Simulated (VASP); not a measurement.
Set up this calculation in VASP 6.6.1, as the native input.

- Task: single point
- Functional: RPBE
- Potentials or basis: VASP PAW PBE potentials, release 64 (Te, In_d)
- Cutoff: 520 eV
- k mesh: 8 × 8 × 8
- Occupations: gaussian, width 0.1 eV
- Spin: non-collinear spin, typed start, spin-orbit coupling
- Starting moments: [[0.354, 0.354, 0.0], [0.0, 0.0, 0.0]] μB
- Dipole correction: no
- Further INCAR settings: ALGO = Fast; EDIFF = 1e-07; NBANDS = 31

The structure of InTe lies in POSCAR:

```
InTe
1.0
    0.0000000000      3.1205309638      3.1205309638
    3.1205309638      0.0000000000      3.1205309638
    3.1205309638      3.1205309638      0.0000000000
Te In
1 1
Direct
    0.5000000000      0.5000000000      0.5000000000
    0.0000000000      0.0000000000      0.0000000000
```

The cell isn't the ideal one: volume scaled by 1.04.

One way to write it, as run:

INCAR

```
SYSTEM = InTe
  PREC = Accurate
  ENCUT = 520
  EDIFF = 1E-7
  ISMEAR = 0
  SIGMA = 0.1
  LREAL = .FALSE.
  LASPH = .TRUE.
  NELM = 150
  ALGO = Fast
  ISIF = 2
  LWAVE = .FALSE.
  LCHARG = .FALSE.
  MAGMOM = 0.354 0.354 0 0 0 0
  LORBIT = 11
  LSORBIT = .TRUE.
  GGA_COMPAT = .FALSE.
  LORBMOM = .TRUE.
  GGA = RP
  NBANDS = 31
```

KPOINTS

```
Automatic mesh
0
G
  8 8 8
  0 0 0
```

Potentials or basis: VASP PAW PBE potentials, release 64 (Te, In_d).

Run with:

```bash
$ cat potpaw_PBE.64/Te/POTCAR potpaw_PBE.64/In_d/POTCAR > POTCAR
$ mpirun -np 1 vasp_ncl > vasp.out
```

It gave:

- Pressure: 2.7 GPa
- Net moment: 0.00 μB per cell
- Valence electrons inside the program's atomic spheres: Te 3.38; In 11.27

Caveat: the PAW data sets were made with another functional, which shifts forces and pressure a little.

It took 15 min on 1 thread of Intel(R) Xeon(R) Platinum 8259CL CPU @ 2.50GHz (Skylake/Cascade Lake), on a shared host, peak memory 0.66 GiB.
